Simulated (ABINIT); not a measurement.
CeO2:

```
CELL_PARAMETERS angstrom
0.00000 2.70365 2.70365
2.70365 0.00000 2.70365
2.70365 2.70365 0.00000
ATOMIC_POSITIONS crystal
Ce 0.00000 0.00000 0.00000
O 0.75000 0.75000 0.75000
O 0.25000 0.25000 0.25000
```

Base run:

```yaml
Program: ABINIT 10.8.3 (patched build)
Functional: PBE
Potentials_or_basis: JTH PAW PBE v2.0
Cutoff: 680 eV
k_mesh: 5 × 5 × 5
Occupations: fermi-dirac, width 0.05 eV
Spin: collinear spin, ferromagnetic start
Starting_moments: "[1.0, 0.0, 0.0] μB"
```

Its results: band gap on the k mesh 2.10 eV, indirect (least direct gap 2.16 eV); pressure 8.8 GPa; net moment 0.00 μB per cell.

Task: The run is repeated on the same cell with these changes: k mesh from 5 × 5 × 5 to 4 × 4 × 4. What comes out?

Result: Band gap on the k mesh 1.95 eV, indirect (least direct gap 2.06 eV); pressure 8.8 GPa; net moment 0.00 μB per cell.

Caveats: some runs use coarse meshes; the magnetic or orbital state may not be the lowest; small starting moments can end in a higher magnetic state in this program; spin-orbit coupling is left out, which moves the levels of the heavy elements; without U or exact exchange the f levels are misplaced, which can shift volumes; an odd mesh through Γ misses points on the zone boundary, where band edges often lie (some runs).

Of two timed runs behind this (PBE single point; inputs of 3 atoms), the shorter needed 92 s of wall time and the longer 1.7 min, on one thread of Arm Neoverse V1. Launch command: `abinit run.abi > log 2>&1`. The hosts were shared, so the times are rough.
